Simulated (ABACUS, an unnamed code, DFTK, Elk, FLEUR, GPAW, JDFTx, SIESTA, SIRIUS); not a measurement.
## MgSe: 10 runs at one level of theory

```
CELL_PARAMETERS angstrom
0.00000 2.72550 2.72550
2.72550 0.00000 2.72550
2.72550 2.72550 0.00000
ATOMIC_POSITIONS crystal
Se 0.50000 0.50000 0.50000
Mg 0.00000 0.00000 0.00000
```

Alike in all runs: task equation of state; functional PBEsol; k mesh 8 × 8 × 8; occupations fermi-dirac, width 0.05 eV; no spin polarisation; no spin-orbit coupling.

```
                                                                                      program and potentials  plane-wave cutoff (eV)         notes  equilibrium volume (Å³/atom)  bulk modulus (GPa)
                                                 ABACUS, PseudoDojo NC SR 0.4.1 PBEsol standard, plane waves                    1184             -                         20.25                64.8
                                              JDFTx, PseudoDojo-SR-PBEsol-0.4.1-standard with smoothed tails                    1170             -                         20.25                64.8
                                                          DFTK, PseudoDojo SR PBEsol 0.4.1 standard (PBEsol)                    1170             -                         20.25                64.7
                                                               SIRIUS, all-electron FP-LAPW, apw+lo standard                       -             -                         20.23                65.1
                                              SIRIUS, PseudoDojo 0.4.1 PBEsol standard (scalar relativistic)                    1177             -                         20.25                64.7
                                                                       Elk, all-electron APW+lo, large basis                       -             -                         20.23                64.8
SIESTA, files PseudoDojo sr-pbesol-0.4.1-standard, DZP (energy shift 0.003 Ry; two zetas on semicore shells)                       -  atomic basis                         20.77                68.4
                                                             unnamed, all-electron LAPW, scalar-relativistic                       -             -                         20.23                64.8
                                                           GPAW, PAW data sets generated for this functional                     800             -                         20.25                65.1
                                                                                  FLEUR, all-electron, FLAPW                       -             -                         20.23                64.8
```

The equilibrium volume spans 20.23 (SIRIUS, all-electron FP-LAPW, apw+lo standard) to 20.77 Å³/atom (SIESTA, files PseudoDojo sr-pbesol-0.4.1-standard, DZP (energy shift 0.003 Ry; two zetas on semicore shells)), with all-electron results at 20.23. The bulk modulus spans 64.7 (SIRIUS, PseudoDojo 0.4.1 PBEsol standard (scalar relativistic)) to 68.4 GPa (SIESTA, files PseudoDojo sr-pbesol-0.4.1-standard, DZP (energy shift 0.003 Ry; two zetas on semicore shells)), with all-electron results at 64.8 to 65.1. The bulk modulus of SIESTA, files PseudoDojo sr-pbesol-0.4.1-standard, DZP (energy shift 0.003 Ry; two zetas on semicore shells) lies far from the others; the cause wasn't traced. Rows in atomic bases carry the error of their basis and grid, which can be large.

The functional is the same throughout but for its coding, so the spread measures potentials, basis and numerics; runs on potential files found faulty are left out.

Wall-clock times with 2 atoms in the input, where recorded: PBEsol equation of state in the unnamed code, 19 s on one thread. Each time covers all that its run computed. The hosts were shared, so the times are rough. The unnamed code was a development build.
